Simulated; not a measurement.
SiO2 with Cr replacing Si: gradients before and after relaxing the atoms

Start: a supercell of SiO2 (space group P2_13) built from a COD entry, with all atoms left at the host's positions.

Space group R3:H (No. 146); a = 10.1258, c = 24.8030 Å, γ = 120.00°.

```csv
site,Wyckoff,site symmetry,x,y,z
Si1,3a,3.,0.0000,0.0000,0.8725
Si2,3a,3.,0.0000,0.0000,0.3725
Si3,9b,1,0.6633,0.8367,0.7092
Si4,9b,1,0.3300,0.1700,0.5425
Cr,3a,3.,0.0000,0.0000,0.5040
Si10,3a,3.,0.0000,0.0000,0.0040
Si11,9b,1,0.5053,0.9947,0.4987
Si12,9b,1,0.1720,0.3280,0.3320
O17,3a,3.,0.0000,0.0000,0.9375
O18,3a,3.,0.0000,0.0000,0.4375
O19,9b,1,0.7500,0.7500,0.6875
O20,9b,1,0.4167,0.0833,0.5208
O25,9b,1,0.1993,0.8007,0.7697
O26,9b,1,0.8660,0.1340,0.6030
O27,9b,1,0.2593,0.2407,0.7097
O28,9b,1,0.9260,0.5740,0.5430
O29,9b,1,0.5140,0.8060,0.6770
O30,9b,1,0.1807,0.1393,0.5103
O31,9b,1,0.0273,0.1527,0.8437
O32,9b,1,0.0273,0.1527,0.3437
```

One atom of each set is listed; the run and its k-mesh use a cell of 48 atoms with edges of 10.13, 10.13, 10.13 Å.

Level of theory: DFT, PBE, plane waves and PAW, scalar-relativistic, collinear spin, 420 eV cutoff, Γ-centred 2×2×2 k-points, Fermi–Dirac smearing 0.01 eV, cell charge -1. Start moments as typed (μB): 3 on each Cr, none on the rest.

The largest force at the start is 6.9 eV/Å. Relaxing the ions at fixed cell moves them by 0.490 Å at most (atom 38, O) and 0.331 Å rms.

```json
{"site": "Si1", "moved (Å)": "0.229", "first shell before": "4 O at 1.60–1.61 Å", "first shell after": "4 O at 1.62 Å", "V_zz before (10²¹ V/m²)": "-1.77", "η before": "0.00"}
{"site": "Si3", "moved (Å)": "0.305", "first shell before": "4 O at 1.60–1.61 Å", "first shell after": "4 O at 1.62–1.63 Å", "V_zz before (10²¹ V/m²)": "-1.79", "η before": "0.02"}
{"site": "Si4", "moved (Å)": "0.419", "first shell before": "4 O at 1.60–1.61 Å", "first shell after": "4 O at 1.60–1.64 Å", "V_zz before (10²¹ V/m²)": "-1.69", "η before": "0.28"}
{"site": "Cr", "moved (Å)": "0.343", "first shell before": "4 O at 1.65–1.67 Å", "first shell after": "4 O at 1.79–1.88 Å", "V_zz before (10²¹ V/m²)": "0.51", "η before": "0.00"}
{"site": "Si10", "moved (Å)": "0.265", "first shell before": "4 O at 1.65–1.67 Å", "first shell after": "4 O at 1.61–1.62 Å", "V_zz before (10²¹ V/m²)": "2.49", "η before": "0.00"}
{"site": "Si11", "moved (Å)": "0.454", "first shell before": "4 O at 1.65–1.67 Å", "first shell after": "4 O at 1.61–1.63 Å", "V_zz before (10²¹ V/m²)": "2.48", "η before": "0.03"}
{"site": "Si12", "moved (Å)": "0.330", "first shell before": "4 O at 1.65–1.67 Å", "first shell after": "4 O at 1.62–1.63 Å", "V_zz before (10²¹ V/m²)": "2.47", "η before": "0.02"}
{"site": "O18", "moved (Å)": "0.489", "first shell before": "1 Si at 1.61 Å, 1 Cr at 1.65 Å, angle 180°", "first shell after": "1 Si at 1.58 Å, 1 Cr at 1.79 Å, angle 180°", "V_zz before (10²¹ V/m²)": "9.63", "η before": "0.00"}
{"site": "O25", "moved (Å)": "0.197", "first shell before": "2 Si at 1.60–1.67 Å, angle 138°", "first shell after": "2 Si at 1.62–1.63 Å, angle 150°", "V_zz before (10²¹ V/m²)": "9.23", "η before": "0.61"}
{"site": "O26", "moved (Å)": "0.241", "first shell before": "2 Si at 1.60–1.67 Å, angle 138°", "first shell after": "2 Si at 1.62–1.64 Å, angle 143°", "V_zz before (10²¹ V/m²)": "9.17", "η before": "0.60"}
{"site": "O30", "moved (Å)": "0.490", "first shell before": "1 Si at 1.60 Å, 1 Cr at 1.67 Å, angle 138°", "first shell after": "1 Si at 1.60 Å, 1 Cr at 1.88 Å, angle 126°", "V_zz before (10²¹ V/m²)": "5.84", "η before": "0.89"}
{"site": "O31", "moved (Å)": "0.131", "first shell before": "2 Si at 1.60–1.67 Å, angle 138°", "first shell after": "2 Si at 1.62–1.63 Å, angle 151°", "V_zz before (10²¹ V/m²)": "9.21", "η before": "0.61"}
{"site": "O32", "moved (Å)": "0.348", "first shell before": "2 Si at 1.60–1.67 Å, angle 138°", "first shell after": "2 Si at 1.62–1.63 Å, angle 144°", "V_zz before (10²¹ V/m²)": "9.26", "η before": "0.58"}
```

Problem. How do the gradients change?

Solution. 

```
site  V_zz after  η after  change of V_zz
 Si1        0.69     0.00           +2.46
 Si3       -0.47     0.88               –
 Si4       -2.65     0.24               –
  Cr        6.76     0.00           +6.25
Si10       -0.13     0.00           -2.62
Si11        0.84     0.44               –
Si12        0.74     0.25           -1.73
 O18        8.38     0.00           -1.25
 O25       10.01     0.13           +0.78
 O26        9.41     0.15           +0.24
 O30        5.55     0.43           -0.29
 O31        9.97     0.13           +0.76
 O32        9.53     0.24           +0.27
```

The largest change of V_zz along a kept axis is on Cr, from 0.51 to 6.76. In per cent, |V_zz| changes by -70 on Si, -13 to +8 on O (all sites that start above 2, bar those whose gradient vanishes or changes sign or whose main axis turns by over 40°). Where |V_zz| stays above 0.1 and the axes keep their order, η moves most on O25, from 0.61 to 0.13. V_zz changes sign on Si10 (same axis), Si1 (same axis). On Si11, Si3, Si4 the largest principal value lies along another axis in the second run, so the two V_zz can't be compared directly. The table leaves out 7 of the 20 sites, with |V_zz| up to 10.76; their tensors move by 7.76 at most along any direction. The statements above cover all sites. The electronic state changes along with the positions (absolute moment from 2.9 to 3.1 μB), so the changes aren't those of geometry alone. The host's own positions weren't relaxed first, so part of the change far from the defect can be the host's relaxation.

The defect repeats with the cell of 48 atoms, so it feels its images: sites between two images don't show the values beside a lone defect, and zeros or small values of η there can come from the images' arrangement. O and Si carry a gradient in the pure host already, so the values there aren't the defect's effect alone. A uniform background compensates the cell's charge. The defect cell has no gap above 0.1 eV on its mesh, so the values can hang on the smearing and the k-mesh.
Before: Forces reach 3.0 eV/Å even beyond 5.5 Å from the defect, so the host's positions may themselves be off equilibrium. The cell keeps the host's lattice, where the PBE pressure is 6 GPa (in a charged cell this depends on the convention for the mean potential). The neighbours have not yet relaxed around the defect (largest force 6.9 eV/Å), so the values at and beside it are those of a strained start, not of the defect in a real crystal.
After: The relaxation keeps the site symmetry 3 of the start, so the impurity can move only along its axis; a distortion that would localise the partly filled state isn't explored.

Time and hardware: of two timed runs behind this (inputs of 48 atoms), the shorter needed 1.7 min of wall time and the longer 7.3 min, on 4 threads of Arm Neoverse N1. Launch command: `dft run input.yaml --threads 4 --pin off --max-ram 8192MiB --backend cpu --events-out ev --progress --plain --runs-dir out`. The machines were shared, so the times are rough. The program was a development build.
